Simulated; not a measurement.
**SrGaGeH: settings compared**

The input file (plane waves):

```yaml
crystal:
  lattice:
    - [4.27893, 0.0, 0.0]
    - [-2.139465, 3.705666, 0.0]
    - [0.0, 0.0, 5.035985]
  atoms:
    - { symbol: Sr, position: [0.0, 0.0, 0.0] }
    - { symbol: H, position: [0.6667, 0.3333, 0.9056] }
    - { symbol: Ge, position: [0.3333, 0.6667, 0.4402] }
    - { symbol: Ga, position: [0.6667, 0.3333, 0.5585] }
  symmetry: { tolerance: 0.0003 }
kpoints:
  mp_grid: { grid: [5, 5, 4], shift: [0, 0, 0] }
magnetization:
  spin_polarized: false
scf:
  occupations: { method: gaussian, width: 0.0965 }
hamiltonian:
  pseudopotentials: { kind: paw }
  xc: pbe
basis:
  ecutwfc: 420
output:
  forces: true
  stress: true
  eigenvalues: true
  write_density: true
  write_potential: true
  elf: true
  volumetric_format: npy
```

The command:

```bash
dft run input.yaml --threads 1 --pin off --max-ram 2560MiB --backend cpu --events-out ev --progress --plain --runs-dir out
```

Origin of the cell: a database entry, scaled a little.

Output of this run (shortened):

```
SCF iter   1: F=—  HF=-11639.979114 eV  Δρ=1.94e-3  dr2=3.48e-3
SCF iter   2: F=—  HF=-11639.978939 eV  Δρ=1.12e-3  dr2=1.24e-3
SCF iter   3: F=—  HF=-11639.978949 eV  Δρ=5.13e-4  dr2=1.86e-4
SCF iter   4: F=—  HF=-11639.978826 eV  Δρ=1.44e-4  dr2=3.12e-5
SCF iter   5: F=—  HF=-11639.978811 eV  Δρ=5.69e-5  dr2=3.64e-6
SCF iter   6: F=—  HF=-11639.978812 eV  Δρ=2.74e-5  dr2=6.19e-7
SCF iter   7: F=-11639.978811 eV  HF=-11639.978811 eV  Δρ=8.63e-6  dr2=5.15e-8
SCF 1 converged in 7 iterations: F = -11639.978811 eV  dr2 = 5.15e-8
SCF converged after 7 iterations
Free energy (F): -11639.978811 eV
Harris-Foulkes:  -11639.978811 eV  (|F-HF|=4.26e-8)
Internal energy: -11639.978639 eV  (E = F + TS)
E sigma→0 (E₀):  -11639.978725 eV
Entropy (-TS):   -0.000172 eV (-0.043 meV/atom)
Fermi energy:    8.395033 eV
--- Per-component energies (eV) ---
  E_band       = -291.109460
  E_kinetic    = 485.505004
  E_local      = -5377.458928  (includes V_loc(G=0)·N_el)
  E_nonlocal   = 1044.771197
  E_hartree    = 2308.419017
  E_xc         = -327.326640
  E_vxc        = -296.808742  (∫ρ·V_xc dr)
  E_paw        = -6702.884018  (= ΣΔE_a)
  E_vpaw       = -763.957543  (= ΣTr[D̂ρ^β])
  E_aug_tail   = -0.001030  (compensation charges beyond the density's cutoff)
  E_ewald      = -3071.003240
  E_smearing   = -0.000172  (= −TS)
  Σ components = -11639.978811   (vs F -11639.978811, Δ=0.00e0)
--- Forces (eV/Å), atoms counted from 1 ---
  atom   1  Sr     0.000000     0.000000     0.036532
  atom   2  H      0.000000     0.000000     0.073653
  atom   3  Ge     0.000000     0.000000    -0.086063
  atom   4  Ga     0.000000    -0.000000    -0.024101
  max |Σ_I F_I| component: 2.22e-5 eV/Å
--- Stress (GPa, compression-positive) ---
       -0.881399       0.000000      -0.000000
        0.000000      -0.881399      -0.000000
       -0.000000      -0.000000      -0.607217
  P = ⅓ Tr σ = -0.7900 GPa (-7.900 kbar)
```

The same input was run again with these changes:

1. `magnetization` { spin_polarized: false } → { spin_polarized: true } (starts: small); `hamiltonian.pseudopotentials` { kind: paw } → { kind: nc, accuracy: standard }; typed moments: Sr1 0.2, H2 0.2, Ge3 0.2, Ga4 0.2
2. `kpoints.mp_grid.shift` [0, 0, 0] → [0.5, 0.5, 0.5]; `scf.occupations.width` 0.0965 → default; `scf.occupations.method` gaussian → tetrahedron_uncorrected; `hamiltonian.xc` pbe → rpbe
3. `hamiltonian.dispersion` default → d3bjatm
4. `kpoints.mp_grid.grid` [5, 5, 4] → [5, 4, 5]; `scf.max_iter` default → 100

| run | end | SCF iterations | P (GPa) | max force component (eV/Å) | moment (μB) | ΔE(σ→0) (meV/atom) |
| --- | --- | --- | --- | --- | --- | --- |
| base | converged | 7 | -0.79 | 0.086 | – | 0 |
| 1 | converged | 15 | -6.29 | 0.101 | 0.00 | – |
| 2 | converged | 8 | 1.12 | 0.113 | – | – |
| 3 | converged | 7 | -2.54 | 0.092 | – | – |
| 4 | converged | 7 | -0.73 | 0.095 | – | 2.91 |

Energies are compared only where functional, datasets, charge and starting cell are the same.

Caveats of the base run: the k mesh is coarse if the cell is a metal.

Run 1: a starting moment was lost; the cutoff lies below the datasets' advice.
Run 2: forces of this functional can be a tenth off on datasets made under PBE; the k mesh keeps only part of the crystal's symmetry.
Run 4: the k mesh keeps only part of the crystal's symmetry.

Time of the base run: 3.3 s on 1 thread of Intel(R) Xeon(R) Platinum 8488C (Sapphire Rapids), with other jobs on the host, peak memory 0.42 GiB, from the program's own first density.
